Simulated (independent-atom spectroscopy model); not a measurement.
## Rb₂HgO₂: ion backscattering

Material: Rb₂HgO₂, density 5.538 g/cm³ (from a cell in the Crystallography Open Database). Simulated ion backscattering from a thin film (Rutherford cross sections with L'Ecuyer screening, mean atomic weights, no energy loss or resonances); ideal resolution, and atoms about as light as the ion give no peak.

Conditions: 2.3 MeV ⁴He ions, scattering angle 120°.

```csv
energy (keV),assignment,relative intensity,kinematic factor,cross section (b/sr)
1066,O,1.9,0.4635,0.104
1998,Rb,43.1,0.8688,2.37
2166,Hg,100.0,0.9419,11.0
```
